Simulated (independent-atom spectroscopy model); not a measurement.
Model calculation of the refractive index n = 1 − δ + i β from Henke atomic scattering factors, independent atoms; the tables cover 30 eV to 30 keV.

The intended calculation: Mn₂Au, density 10.783 g/cm³, photon energy 929.7 eV.

Question: The run returned δ = 1.563e+00 and β = 8.399e-01. What was wrong with the input?

Answer: The density was typed in kg/m³, 1000 times too large, and δ and β scale with it. The sound input gives δ = 1.563e-03 and β = 8.399e-04. The typed input was:

```yaml
formula: Mn2Au
density: 10783   # g/cm3
photon_energy: 929.7   # eV
```
